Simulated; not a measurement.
LaN:

```
CELL_PARAMETERS angstrom
4.45848 0.00000 0.00000
0.00000 4.45848 0.00000
0.00000 0.00000 3.75611
ATOMIC_POSITIONS crystal
La 0.00000 0.50000 0.73851
La 0.50000 0.00000 0.26149
N 0.00000 0.00000 0.00000
N 0.50000 0.50000 0.00000
```

The cell comes from a database or a generator and needn't be the stable form of this composition.

Base run:

- Program: an electronic-structure code
- Functional: r2SCAN
- Potentials or basis: all-electron LAPW, scalar-relativistic
- Cutoff: 232 eV (chosen from the basis error)
- Basis error allowed: 0.002 eV/atom
- k mesh: 6 × 6 × 7
- Occupations: fermi-dirac, width 0.05 eV
- Spin: no spin polarisation

Its results: band gap on the k mesh 2.01 eV, indirect (least direct gap 2.29 eV); pressure -0.9 GPa; largest force 0.025 eV/Å.

Problem. The run is repeated on the same cell with these changes: functional from r2SCAN to PBEsol. What comes out?

Solution. Band gap on the k mesh 1.63 eV, indirect (least direct gap 1.90 eV); pressure -4.1 GPa; largest force 0.143 eV/Å.

r2SCAN gives the wider gap, since meta-GGAs in the generalised Kohn-Sham scheme recover part of the derivative discontinuity.

Caveats: spin-orbit coupling is left out, which moves the levels of the heavy elements.

Wall times with 4 atoms in the input: PBEsol band structure, 12 s; r2SCAN band structure, 13 s. They ran on 4 threads of AMD EPYC 7B13 (Zen 3). Launch command: `dft run input.yaml --threads 4 --pin off --max-ram 12288MiB --backend cpu --events-out ev --progress --plain --runs-dir out`. This isn't a like-for-like benchmark. The hosts were shared, and the program was a development build.
